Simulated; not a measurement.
## TaW, space group Cmmm: an equation of state with a fit

Run with the program's Python interface.

`eos.py`
```python
# -*- coding: utf-8 -*-
import dft as az
from ase.eos import EquationOfState
from ase.units import GPa
import numpy as np

VECTORS = np.array([
    [1.614129, -2.307025, 0.0],
    [1.614129, 2.307025, 0.0],
    [0.0, 0.0, 4.521398],
])
SITES = [
    ('Ta', [0.0, 0.0, 0.0]),
    ('W', [0.5, 0.5, 0.5]),
]


def crystal_on(cell):
    crystal = az.Crystal(lattice=az.Lattice.of(cell))
    for symbol, position in SITES:
        crystal = crystal.atom(symbol, position)
    return crystal


def main():
    volumes, energies, pressures = [], [], []
    for scale in np.linspace(0.95, 1.07, 5):
        cell = VECTORS * scale ** (1 / 3)
        calc = (
            crystal_on(cell).calculation()
            .pseudopotentials('paw')
            .functional(az.Functional.LDA)
            .occupations('fermi_dirac', width=0.1)
            .basis(80)
            .scf(max_iterations=70)
            .kpoints(11, 11, 7)
            .stress()
        )
        r = calc.run(threads=1).report
        volumes.append(abs(np.linalg.det(cell)) / len(SITES))
        energies.append(r['free_energy_ev'] / len(SITES))
        pressures.append(np.trace(r['stress_gpa']) / 3)
        print(f'V = {volumes[-1]:8.4f} A^3/atom  F = {energies[-1]:.5f} eV/atom  P = {pressures[-1]:8.3f} GPa')

    eos = EquationOfState(volumes, energies, eos='murnaghan')
    v0, e0, bulk = eos.fit()
    print(f'V0 = {v0:.4f} A^3/atom, E0 = {e0:.5f} eV/atom, B = {bulk / GPa:.1f} GPa')
    eos.plot('eos.png')


if __name__ == '__main__':
    main()
```

Output of `python eos.py`:
```text
DeckWarning: basis.ecutwfc = 80 eV is below the records' recommended 420 eV, and the density's cutoff is lower with it unless basis.ecutrho_ratio is high enough to keep the records' density cutoff: compare with a run at a higher cutoff
V =  15.9951 A^3/atom  F = -9793.72106 eV/atom  P =  -16.229 GPa
V =  16.5002 A^3/atom  F = -9793.69918 eV/atom  P =  -12.432 GPa
V =  17.0053 A^3/atom  F = -9793.65126 eV/atom  P =   -6.501 GPa
V =  17.5104 A^3/atom  F = -9793.89149 eV/atom  P =    7.721 GPa
V =  18.0155 A^3/atom  F = -9793.70550 eV/atom  P =   25.121 GPa
RuntimeWarning: invalid value encountered in power
V0 = 17.8637 A^3/atom, E0 = -9793.83889 eV/atom, B = 6400.6 GPa
```
(Warnings from the package without file and line.)

What to keep in mind:
- The input holds a mistake (the plane-wave cutoff is far below what the potentials need), so what it prints is no property of TaW.
- Shape and fractional positions are held along the curve, so the bulk modulus is an upper value where they are free to relax, by a factor of two or more in layered or hydrogen-bonded cells.
- Under the recommended cutoff a pressure can be off by several GPa, even in sign.
- Pressure is positive in compression.
- Spin-orbit coupling, which matters for elements this heavy, is left out.
- The structure comes from a database of computed cells and needn't be a stable or known phase.
- Wall time of the script: 12 s on 1 thread of Intel(R) Xeon(R) Platinum 8259CL CPU @ 2.50GHz (Skylake/Cascade Lake), on a shared host, peak memory 0.38 GiB.
